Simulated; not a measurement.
# TiAg: band structure with PBEsol

Crystal: TiAg.

```
Ag Ti
1.0
     2.90381    0.00000    0.00000
     0.00000    2.90381    0.00000
     0.00000    0.00000    8.13270
Ag Ti
2 2
Cartesian
  1.4519 0.0000 5.0972
  0.0000 1.4519 3.0355
  1.4519 0.0000 0.9476
  0.0000 1.4519 7.1851
```

The cell comes from a database or a generator and needn't be the stable form of this composition.

```
Program             : unnamed code
Task                : band structure
Functional          : PBEsol
Potentials or basis : all-electron LAPW, scalar-relativistic
Cutoff              : 220 eV (chosen from the basis error)
Basis error allowed : 0.002 eV/atom
k mesh              : 9 × 9 × 4
Occupations         : fermi-dirac, width 0.05 eV
Spin                : no spin polarisation
```

```json
{"Pressure": "-3.7 GPa", "Largest force": "0.129 eV/Å", "Band gap along the path": "none (metal or under the smearing width)"}
```

Forces in eV/Å, atoms in the order of the input:
```
Ag   0.000  0.000  0.044
Ag   0.000  0.000 -0.044
Ti   0.000  0.000 -0.129
Ti   0.000  0.000  0.129
```

Stress tensor (GPa, compression positive):
```
-3.88  0.00  0.00
 0.00 -3.88  0.00
 0.00  0.00 -3.44
```

Levels at the corners of the path, in eV from the Fermi level:
```csv
point,band 29,band 30,band 31,band 32,band 33,band 34
Γ,-3.54,-1.51,-1.05,0.16,1.17,1.17
X,-1.06,-1.06,-0.16,-0.16,0.38,0.38
M,-1.27,-1.27,1.57,1.57,1.86,1.86
Γ,-3.54,-1.51,-1.05,0.16,1.17,1.17
Z,-2.37,-1.49,-0.78,0.14,0.64,1.22
R,-0.94,-0.94,-0.48,-0.48,0.43,0.43
A,-0.95,-0.95,0.30,0.30,2.47,2.47
Z,-2.37,-1.49,-0.78,0.14,0.64,1.22
```

Run time: 22 s on 2 threads of Arm Neoverse V2, with other jobs on the host, peak memory 0.48 GiB.
